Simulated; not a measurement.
**CaMgAsO4F — 17O NMR of the central transition**

Cell: a COD entry whose atoms were relaxed with r2SCAN, the cell held.

```cif
data_CaMgAsO4F
_symmetry_space_group_name_H-M 'C2/c'
_symmetry_Int_Tables_number 15
_cell_length_a 6.6880
_cell_length_b 8.9440
_cell_length_c 7.0446
_cell_angle_alpha 90.000
_cell_angle_beta 113.154
_cell_angle_gamma 90.000
loop_
_atom_site_label
_atom_site_type_symbol
_atom_site_symmetry_multiplicity
_atom_site_Wyckoff_symbol
_atom_site_fract_x
_atom_site_fract_y
_atom_site_fract_z
Ca Ca 4 e 0.5000 0.1675 0.7500
Mg Mg 4 a 0.5000 0.5000 0.5000
As As 4 e 0.5000 0.8212 0.7500
O7 O 8 f 0.6786 0.9377 0.9235
O9 O 8 f 0.3863 0.2851 0.3799
F F 4 e 0.5000 0.4180 0.7500
```

One atom of each set is listed; the run and its k-mesh use a cell of 16 atoms with edges of 5.58, 5.58, 7.04 Å.

All values are calculated (DFT, r2SCAN, plane waves and PAW, scalar-relativistic, 500 eV cutoff, Γ-centred 4×4×4 k-points, Fermi–Dirac smearing 0.02 eV), not measured.

17O has I = 5/2 and Q = -25.58 mb (Pyykkö 2018); at 7.05 T its Larmor frequency is ν₀ = 40.7 MHz. Only the quadrupole interaction is simulated: positions count from each site's isotropic chemical shift, and J coupling is left out, as are shift anisotropy and dipolar coupling, which fast spinning averages.

Question: What does the 17O spectrum (fast magic-angle spinning) show for each site?

Answer: 

```csv
site,first shell,C_Q (MHz),η,P_Q (MHz),δ_QIS (ppm),breadth (kHz)
O7,"1 As at 1.69 Å, 1 Mg at 2.08 Å, angle 136°; also 2 Ca at 2.45–3.12 Å",-7.55,0.02,7.55,-206,18.1
O9,"1 As at 1.69 Å, 1 Mg at 2.12 Å; also 2 Ca at 2.41–2.63 Å",-7.67,0.04,7.67,-213,18.8
```

δ_QIS = −(ν_Q²/30ν₀²)[I(I+1) − 3/4](1 + η²/3) × 10⁶ ppm with ν_Q = 3|C_Q|/[2I(2I−1)]; it falls as 1/B₀² in ppm, and the breadth as 1/B₀ in kHz.

The broadest static pattern spans 47 kHz. The table holds for spinning faster than that; slower spinning leaves sidebands.

At O7 and O9 V_zz points along the shorter of its two bonds, to As (within 4°) in each case.

Timing: the run behind this (16 atoms in its input) took 1.7 min (wall time) on 4 threads of Arm Neoverse V1, with a peak memory of 1.5 GiB. Launch command: `dft run input.yaml --threads 4 --pin off --max-ram 8192MiB --backend cpu --events-out ev --progress --plain --runs-dir out`. The host was shared with other jobs. The program was a development build.
